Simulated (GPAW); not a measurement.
BAs: relaxation of cell and atoms with PBEsol

Crystal: BAs.

```
CELL_PARAMETERS angstrom
0.00000 2.38850 2.38850
2.38850 0.00000 2.38850
2.38850 2.38850 0.00000
ATOMIC_POSITIONS crystal
As 0.75000 0.75000 0.75000
B 0.00000 0.00000 0.00000
```

```
Program             : GPAW 26.7.0
Task                : relaxation of cell and atoms
Functional          : PBEsol
Potentials or basis : PAW data sets generated in the run's folder for this functional
Cutoff              : 800 eV
Basis               : pw
k mesh              : 10 × 10 × 10
Occupations         : fermi-dirac, width 0.05 eV
Spin                : no spin polarisation
Target pressure     : 30 GPa
Maxiter             : 150
Optimizer           : BFGS
Fmax                : 0.02 eV/Å
Max steps           : 60
Target pressure     : 30 GPa
Convergence         : density=1e-05 forces=0.0001
```

```yaml
Relaxed_volume: 11.66 Å³/atom
Relaxed_cell: a = 3.207 Å, b = 3.207 Å, c = 3.207 Å, α = 60.00°, β = 60.00°, γ = 60.00°
Space_group_after_relaxing_to_0.05_Å: F-43m (No. 216)
Energy_change_on_relaxing_the_enthalpy_is_what_falls: +159.4 meV/atom
Ionic_steps: 4
Pressure_after_relaxing: 29.7 GPa
Band_gap_on_the_k_mesh: 0.92 eV, indirect (least direct gap 3.48 eV)
```

The path:
```tsv
step	energy change (eV)	largest force (eV/Å)	pressure (GPa)	volume (Å³)
1	0.0000	0.0000	-0.28	27.25
2	0.0364	0.0000	8.41	25.79
3	0.3835	0.0000	33.40	23.00
4	0.3189	0.0000	29.74	23.33
```

Final structure:
```
As B
1.0
     0.00000    2.26778    2.26778
     2.26778    0.00000    2.26778
     2.26778    2.26778    0.00000
As B
1 1
Direct
  0.75000 0.75000 0.75000
  0.00000 0.00000 0.00000
```

Levels at points of the mesh, in eV from the valence-band top:
| k point | band 1 | band 2 | band 3 | band 4 | band 5 | band 6 | band 7 |
| --- | --- | --- | --- | --- | --- | --- | --- |
| (0.00, 0.00, 0.00) | -16.95 | 0.00 | 0.00 | 0.00 | 3.48 | 3.48 | 3.48 |
| (0.50, 0.50, 0.00) | -11.90 | -9.45 | -4.78 | -4.78 | 1.13 | 1.17 | 12.96 |
| (0.50, 0.50, 0.50) | -13.46 | -10.05 | -2.10 | -2.10 | 3.66 | 4.92 | 4.92 |

Wall time 2 min on 1 thread of Intel(R) Xeon(R) Processor @ 2.50GHz (Skylake/Cascade Lake) (shared host), peak memory 0.19 GiB.

Caveat: the real-space grid changes only in steps as the cell moves. PBEsol gaps usually lie below the measured ones, often by a third to a half.
